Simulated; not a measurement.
# Cu3Pt under changes of volume

One of the cells (12.766 Å³/atom); the others are scaled copies at fixed shape and fractional positions:

```
CELL_PARAMETERS angstrom
3.71000 0.00000 0.00000
0.00000 3.71000 0.00000
0.00000 0.00000 3.71000
ATOMIC_POSITIONS crystal
Pt 0.00000 0.00000 0.00000
Cu 0.50000 0.50000 0.00000
Cu 0.50000 0.00000 0.50000
Cu 0.00000 0.50000 0.50000
```

```yaml
Program: an electronic-structure code
Functional: LDA
Potentials_or_basis: all-electron LAPW, scalar-relativistic
Cutoff: 271 eV (chosen from the basis error)
Basis_error_allowed: 0.002 eV/atom
k_mesh: 7 × 7 × 7
Occupations: fermi-dirac, width 0.05 eV
Spin: no spin polarisation
```

| volume (Å³/atom) | energy over the lowest point (meV/atom) | pressure (GPa) |
| --- | --- | --- |
| 12.000 | 0.00 | -0.7 |
| 12.256 | ? | ? |
| 12.511 | 15.44 | -8.7 |
| 12.766 | 31.99 | -12.0 |
| 13.022 | 53.46 | -14.9 |
| 13.277 | 79.26 | -17.4 |
| 13.532 | 108.80 | -19.6 |

What does the run at 12.256 Å³/atom give?

Energy over the lowest point 4.52 meV/atom; pressure -4.9 GPa.

Worked out: A Birch-Murnaghan fit of order 3 (a polynomial in V^(-2/3)) to the other rows has its minimum at 11.96 Å³/atom, just outside them, with B0 = V·E''(V) = 217 GPa and B' = 5.0. It gives 4.54 meV/atom at 12.256 Å³/atom, against the run's 4.52, and -dE/dV = -4.9 GPa, against -4.9.

Energies are extrapolated to zero smearing.

Time and hardware: 7 timed runs behind this (LDA single point; inputs of 4 atoms) took 12 to 13 s of wall time each (median 12 s), on 2 threads of Arm Neoverse V1. Launch command: `dft run input.yaml --threads 2 --pin off --max-ram 8192MiB --backend cpu --events-out ev --progress --plain --runs-dir out`. The hosts were shared, so the times are rough. The program was a development build.
